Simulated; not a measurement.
Crystal: SrFeO3.

```xyz
5
Lattice="3.8288 0.0000 0.0000 0.0000 3.8288 0.0000 0.0000 0.0000 3.8288" Properties=species:S:1:pos:R:3 pbc="T T T"
Sr    0.0000    0.0000    0.0000
Fe    1.9144    1.9144    1.9144
O     1.9144    1.9144    0.0000
O     1.9144    0.0000    1.9144
O     0.0000    1.9144    1.9144
```

The cell is a database's computed one.

A run of the program on this cell left the log below. Logs are shortened: lines on timing, memory, paths and dates and some standing lists are left out, and cuts for length are marked.

```text
Warning: RAYON_NUM_THREADS=2 ignored (pool sized by the plan → 2); use --threads N
Engine: dft, x86_64-unknown-linux-gnu
Pseudopotentials: kind: paw
Pseudopotential: Sr, paw, valence charge 10, recommended cutoff 420 eV (normal), Sr.paw
Pseudopotential: Fe, paw, valence charge 16, recommended cutoff 420 eV (normal), Fe.paw
Pseudopotential: O, paw, valence charge 6, recommended cutoff 420 eV (normal), O.paw
Functional definition: PBE
  parameter kappa = 0.804
  parameter beta = 0.06672455060314922
  exchange = pbe_x(kappa = kappa, mu = beta*pi^2/3)
  correlation = pbe_c(beta = beta)
Crystal: 5 atoms, lattice volume = 56.130 Å³
Basis set: ecut = 420 eV, 1045 PW (Γ), exchange–correlation on 54×54×54 points (8 copies of the dense FFT grid, shifted against one another)
Bands: 29, of which v1, the nominal top of the filled ones, is band 22 counted from 1 (21 counted from 0)
Symmetry: 48 space group operations
Space group: Pm-3m (ITA 221), of the structure as read, at distance tolerance 3.8e-5 Å
Magnetic group: BNS 221.92 (UNI 1594), of the structure as read, at distance tolerance 3.8e-5 Å
k-points: 20 of 343
Non-local potential: Sr, projectors of the file, l = 0: 3, l = 1: 2, l = 2: 2
Non-local potential: Fe, projectors of the file, l = 0: 3, l = 1: 2, l = 2: 3, l = 3: 1
Non-local potential: O, projectors of the file, l = 0: 2, l = 1: 2, l = 2: 1
PAW form: soft (Blöchl's): semilocal exchange-correlation on the pseudo side does not see the compensation charge
PAW one-centre angular grid: Sr, 110 points (default); XC on 64 Gauss nodes
PAW one-centre angular grid: Fe, 590 points (default); XC on 64 Gauss nodes
PAW one-centre angular grid: O, 110 points (default); XC on 64 Gauss nodes
Initial density: superposition of atomic densities (chi_scale 0.1, normalization cell, long waves kept (reshape's long-wave potential 0.00 eV rms))
Starting moments: Σ|m| = 3 μB on 1 of 5 sites
Initial wavefunctions: pseudopotential atomic-orbital guess
[... 129 lines left out ...]
  E_local      = -4365.721113  (includes V_loc(G=0)·N_el)
  E_nonlocal   = 563.072940
  E_hartree    = 1682.327199
  E_xc         = -512.912375
  E_vxc        = -596.847066  (∫ρ·V_xc dr)
  E_paw        = -4530.058520  (= ΣΔE_a)
  E_vpaw       = -437.085902  (= ΣTr[D̂ρ^β])
  E_aug_tail   = 0.008762  (compensation charges beyond the density's cutoff)
  E_ewald      = -3680.193194
  E_smearing   = -0.020117  (= −TS)
  E_closure    = 0.000000  (closes the sum)
  Σ components = -9729.539438   (vs F -9729.539438, Δ=0.00e0)
--- Forces (eV/Å), atoms counted from 1 ---
  atom   1  Sr     0.00000000     0.00000000     0.00000000
  atom   2  Fe     0.00000000     0.00000000    -0.00000000
  atom   3  O     -0.00000000    -0.00000000     0.00000000
  atom   4  O     -0.00000000     0.00000000    -0.00000000
  atom   5  O      0.00000000     0.00000000    -0.00000000
  max |Σ_I F_I| component: 6.99e-29 eV/Å
--- Stress (GPa, compression-positive) ---
        0.010429       0.000000       0.000000
        0.000000       0.010429       0.000000
        0.000000       0.000000       0.010429
  P = ⅓ Tr σ = 0.0104 GPa (0.104 kbar)
--- Band table (eV; the first three rows and the last of 40) ---
  k-point 0 ↑: bands = ["-79.2970", "-45.2779", "-45.2779", "-45.2779", "-22.1061", "-7.9021", "-6.4181", "-6.4181", "-4.1184", "-4.1184", "-4.1184", "6.3053", "6.3053", "6.3053", "7.2340", "7.2340", "7.2340", "8.7177", "8.7177", "8.8786", "8.8786", "8.8786", "9.6345", "9.6345", "9.6345", "15.9607", "15.9607", "16.9118", "18.6304"]
  k-point 1 ↑: bands = ["-79.2970", "-45.2782", "-45.2779", "-45.2779", "-22.1004", "-7.8915", "-6.4917", "-6.4101", "-4.1053", "-4.1053", "-3.9956", "5.8087", "6.2774", "6.2774", "7.0606", "7.0606", "7.2387", "8.4373", "8.6871", "8.7407", "8.9941", "8.9941", "9.6496", "9.6496", "10.1359", "16.3044", "16.3152", "17.3889", "18.6598"]
  k-point 2 ↑: bands = ["-79.2970", "-45.2790", "-45.2778", "-45.2778", "-22.0874", "-7.8945", "-6.5889", "-6.3921", "-4.0754", "-4.0754", "-3.7588", "4.9611", "6.2319", "6.2319", "6.7189", "6.7189", "7.2492", "7.9437", "8.3612", "8.7247", "9.1155", "9.1155", "9.7651", "9.7651", "10.8914", "17.1120", "17.1700", "18.6325", "18.7289"]
  k-point 19 ↓: bands = ["-75.8712", "-41.9442", "-41.9442", "-41.9442", "-22.0217", "-6.4624", "-6.3033", "-6.3033", "-4.3522", "-4.3522", "-4.2480", "4.2080", "5.6950", "5.6950", "6.5037", "6.6181", "6.6181", "10.2993", "10.2993", "10.3962", "12.1752", "12.1924", "12.1924", "15.0639", "15.0639", "17.8266", "17.8873", "17.8873", "20.3613"]
--- Relaxed structure (5 steps of the walk, 5 accepted, 2 SCFs on fresh bases) ---
  F+E_penalty+E_count = -9729.53943821 eV   max|allowed force component| = 4.502e-29 eV/Å   (the final SCF, on the basis selected at the relaxed cell)
  cell:  # Å, volume = 56.7181 Å³
    - [3.842145989589981, -4.574083617919684e-34, 1.6049416203226965e-35]
    - [-3.932106969790605e-34, 3.842145989589981, 0.0]
    - [1.2839532962581572e-34, 0.0, 3.842145989589981]
  atoms:
    - { symbol: Sr, position: [-1.3413588285610814e-35, 1.0269778532165869e-35, 3.77257170563639e-36] }
    - { symbol: Fe, position: [0.49999999999999994, 0.49999999999999994, 0.49999999999999994] }
    - { symbol: O, position: [0.49999999999999994, 0.49999999999999994, -4.610920973520853e-36] }
    - { symbol: O, position: [0.49999999999999994, 6.078032192739736e-36, 0.49999999999999994] }
    - { symbol: O, position: [-9.221841947221654e-36, 0.49999999999999994, 0.49999999999999994] }
```

Problem. Write the input and the command behind it.

Solution. Relaxation of cell and atoms with PBE, collinear spin, ferromagnetic start. The files as run (others can give the same):

input.yaml
```yaml
crystal:
  lattice:
    - [3.8288137933, 0.0, 0.0]
    - [0.0, 3.8288137933, 0.0]
    - [0.0, 0.0, 3.8288137933]
  atoms:
    - { symbol: Sr, position: [0.0, 0.0, 0.0] }
    - { symbol: Fe, position: [0.5, 0.5, 0.5], spin: 3.0 }
    - { symbol: O, position: [0.5, 0.5, 0.0] }
    - { symbol: O, position: [0.5, 0.0, 0.5] }
    - { symbol: O, position: [0.0, 0.5, 0.5] }
hamiltonian:
  xc: pbe
  pseudopotentials: { kind: paw }
magnetization:
  spin_polarized: true
kpoints:
  mp_grid: { grid: [7, 7, 7] }
scf:
  occupations: { method: fermi_dirac, width: 0.05 }
output:
  forces: true
  stress: true
  eigenvalues: true
  write_density: true
  write_potential: true
  elf: true
  volumetric_format: npy
relax:
  f_tol: 0.01
  max_steps: 40
  cell: { stress_tol: 0.05 }
```

Potentials or basis: built-in PAW.
Launch:
```console
$ dft run input.yaml --threads 2 --pin off --max-ram 5632MiB --backend cpu --events-out ev --progress --plain --runs-dir out
```

Caveat: the plane-wave basis is chosen anew once the cell has moved, so the energies of steps on either side of that aren't comparable; the pressure holds a Pulay correction of +0.7 GPa for the finite cutoff; a cell with one magnetic atom can't hold antiferromagnetic order, which such compounds often take; semilocal functionals often make such compounds metallic where correlation or magnetic order opens a gap, which also shifts bond lengths.
